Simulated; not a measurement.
AlGaN2: short molecular dynamics at 3000 K

All numbers below come from DFT PBE, scalar-relativistic, plane waves, PAW. The runs took a 420 eV cutoff, a shifted (0.5, 0.5, 0.5 steps) 2×2×2 mesh and Fermi–Dirac smearing (0.26 eV). The mesh is coarse. No spin polarisation.

32 atoms, starting at 1.06 times the perfect crystal's volume (space group P-4m2); Langevin thermostat at 3000 K (friction 0.02 fs⁻¹), fixed cell; 145 steps of 2 fs. The run is short and not equilibrated.

First frame:

```
Al Ga N
1.0
     0.00000   -6.46082    4.55068
     0.00000    6.46082    4.55068
    -6.46082    0.00000   -4.55068
Al Ga N
8 8 16
Direct
  0.49435 0.26852 0.26144
  0.25834 0.51941 0.26446
  0.71523 0.99493 0.23924
  0.98891 0.73097 0.24200
  0.74729 0.50607 0.76266
  0.00233 0.23900 0.74900
  0.49300 0.74157 0.75695
  0.25363 0.96455 0.74157
  0.76515 0.26992 0.02196
  0.47128 0.48219 0.98315
  0.99736 0.99127 0.00902
  0.23222 0.75523 0.00006
  0.97246 0.48829 0.47520
  0.24190 0.24609 0.49382
  0.76260 0.76005 0.51142
  0.52121 0.01562 0.52097
  0.72938 0.24107 0.24168
  0.48770 0.50053 0.24119
  0.96802 0.97649 0.23112
  0.27914 0.76531 0.28534
  0.98901 0.48451 0.74560
  0.22980 0.20829 0.73238
  0.75016 0.74641 0.76245
  0.51945 0.98578 0.76349
  0.48927 0.27537 0.51208
  0.23226 0.48126 0.49431
  0.75442 0.02173 0.48147
  0.01502 0.73806 0.50033
  0.75033 0.49693 0.99770
  0.01622 0.26181 0.00891
  0.48822 0.74445 0.99504
  0.23289 0.99756 0.98525
```

* Mean temperature over the second half: 3135 K
* Mean pressure over the second half (kinetic part included): 2.6 GPa
* Mean potential energy above the perfect crystal (relaxed, at volume ratio 1; besides heat the difference comes from the volume, 6 % larger; its own run had another smearing, without effect beside its gap): 457 meV/atom
* Mean-square drift of Al from first to last step (mean shift of all atoms removed): 0.11 Å²
* Mean-square drift of Ga from first to last step (mean shift of all atoms removed): 0.11 Å²
* Mean-square drift of N from first to last step (mean shift of all atoms removed): 0.18 Å²

Pair distribution functions g(r), second half of the run, up to half the cell's height:

```csv
r (Å),Al-Al,Al-Ga,Al-N,Ga-Ga
1.45,0.0,0.0,0.0,0.0
1.55,0.0,0.0,0.0,0.0
1.65,0.0,0.0,0.9,0.0
1.75,0.0,0.0,3.2,0.0
1.85,0.0,0.0,4.4,0.0
1.95,0.0,0.0,5.1,0.0
2.05,0.0,0.0,3.3,0.0
2.15,0.0,0.0,1.5,0.0
2.25,0.0,0.0,0.8,0.0
2.35,0.0,0.0,0.4,0.0
2.45,0.0,0.0,0.2,0.0
2.55,0.0,0.3,0.1,0.0
2.65,0.1,0.5,0.0,0.0
2.75,0.4,0.9,0.0,0.1
2.85,0.6,1.4,0.0,0.8
2.95,1.1,2.1,0.0,1.5
3.05,2.6,3.7,0.1,2.5
3.15,1.9,4.9,0.1,2.8
```

Along the run (potential energy from its first value; pressure with the kinetic part):

| t (fs) | T (K) | ΔE_pot (meV/atom) | P (GPa) |
| --- | --- | --- | --- |
| 0.0 | 2906 | 0.0 | -3.7 |
| 10.0 | 1957 | 135.7 | -1.9 |
| 20.0 | 1733 | 192.3 | -0.7 |
| 30.0 | 2346 | 195.5 | 0.1 |
| 40.0 | 2637 | 202.6 | 0.5 |
| 50.0 | 3160 | 232.1 | 1.0 |
| 60.0 | 2482 | 265.7 | 2.3 |
| 70.0 | 2882 | 287.0 | 6.0 |
| 80.0 | 3105 | 236.1 | 4.5 |
| 90.0 | 2225 | 267.1 | 1.0 |
| 100.0 | 2666 | 247.3 | 0.5 |
| 110.0 | 3380 | 187.3 | 0.4 |
| 120.0 | 2350 | 248.8 | -0.6 |
| 130.0 | 2234 | 274.8 | 0.8 |
| 140.0 | 2473 | 270.6 | 2.4 |
| 150.0 | 3589 | 285.6 | 1.7 |
| 160.0 | 2971 | 322.1 | 1.4 |
| 170.0 | 3029 | 304.3 | 1.9 |
| 180.0 | 3228 | 316.7 | 3.4 |
| 190.0 | 3497 | 298.6 | 3.5 |
| 200.0 | 3069 | 373.0 | 4.8 |
| 210.0 | 2332 | 386.5 | 3.2 |
| 220.0 | 2891 | 329.2 | 0.6 |
| 230.0 | 2999 | 297.1 | 1.1 |
| 240.0 | 3360 | 251.6 | 0.4 |
| 250.0 | 3467 | 246.9 | 1.4 |
| 260.0 | 3094 | 288.3 | 3.3 |
| 270.0 | 2775 | 350.3 | 5.9 |
| 280.0 | 3368 | 310.6 | 3.3 |
| 290.0 | 2754 | 377.2 | 3.9 |

Cost: 1 run of about 110 core-minutes (earlier runs that led there not counted), on Intel Xeon Processor @ 2.50GHz (Skylake/Cascade Lake) (shared hosts).